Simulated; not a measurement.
Crystal: ScF3.

```
CELL_PARAMETERS angstrom
4.01245 0.00000 0.00000
0.00000 4.01245 0.00000
0.00000 0.00000 4.01245
ATOMIC_POSITIONS crystal
Sc 0.00000 0.00000 0.00000
F 0.00000 0.00000 0.50000
F 0.00000 0.50000 0.00000
F 0.50000 0.00000 0.00000
```

Base run:

```yaml
Program: an electronic-structure code
Functional: PBEsol0
Potentials_or_basis: built-in PAW
Cutoff: "420 eV (not typed: the program's choice for these potentials)"
k_mesh: 4 × 4 × 4
Occupations: fermi-dirac, width 0.05 eV
Spin: no spin polarisation
```

Its results: band gap on the k mesh 9.61 eV, indirect (least direct gap 10.12 eV); pressure -0.7 GPa.

Problem. The run is repeated on the same cell with these changes: functional from PBEsol0 to PBE0. What comes out?

Solution. Band gap on the k mesh 9.67 eV, indirect (least direct gap 10.18 eV); pressure 1.6 GPa.

Caveats: the PAW data sets come from PBE, with cores solved anew for the run's functional, which leaves a small shift of forces and pressure; the thresholds are loose for stress.

Wall-clock times with 4 atoms in the input: PBEsol0 band structure, 4.7 min; PBE0 band structure, 7.5 min. They ran on 2 threads of Intel Xeon at 2.5 GHz (Skylake/Cascade Lake). Each time covers all that its run computed. The hosts were shared with other jobs. The program was a development build.
